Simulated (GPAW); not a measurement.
YN:

```
CELL_PARAMETERS angstrom
0.00000 2.43850 2.43850
2.43850 0.00000 2.43850
2.43850 2.43850 0.00000
ATOMIC_POSITIONS crystal
Y 0.00000 0.00000 0.00000
N 0.50000 0.50000 0.50000
```

Base run:

* Program: GPAW 26.7.0
* Functional: LDA
* Potentials or basis: the program's PAW data sets (release 1.2.1) made for this functional
* Cutoff: 800 eV
* Basis: pw
* k mesh: 9 × 9 × 9
* Occupations: fermi-dirac, width 0.05 eV
* Spin: no spin polarisation

Its results: band gap on the k mesh 0.16 eV, indirect (least direct gap 0.57 eV); pressure -7.2 GPa.

Question: After a change of settings the same cell gave: band gap on the k mesh 0.09 eV, indirect (least direct gap 0.48 eV); pressure -11.9 GPa. Which change was it?
A. cutoff from 800 eV to 600 eV; k mesh from 9 × 9 × 9 to 8 × 8 × 8
B. functional from LDA to PBE; potentials or basis from the program's PAW data sets (release 1.2.1) made for this functional to GPAW PAW data sets (gpaw-data 1.2.1)
C. functional from LDA to r2SCAN; potentials or basis from the program's PAW data sets (release 1.2.1) made for this functional to GPAW PAW data sets (gpaw-data 1.2.1)
D. functional from LDA to SOGGA; potentials or basis from the program's PAW data sets (release 1.2.1) made for this functional to PAW data sets generated in the run's folder for this functional

Answer: A.

Caveats: the cutoff is short for stress and forces, so pressures can be off by a GPa or more (some runs).

Not every run made on this cell is shown here.

Cost: 6 timed runs behind this (inputs of 2 atoms) needed 21 s to 3.1 min of wall time each (median 35 s), on one thread of various AMD EPYC, Arm Neoverse and Intel Xeon processors. For example: LDA single point (2 runs), 21 to 23 s each; LDA band structure, 28 s; PBE band structure, 43 s; r2SCAN band structure, 82 s. Each time covers all that its run computed. The hosts were shared with other jobs.
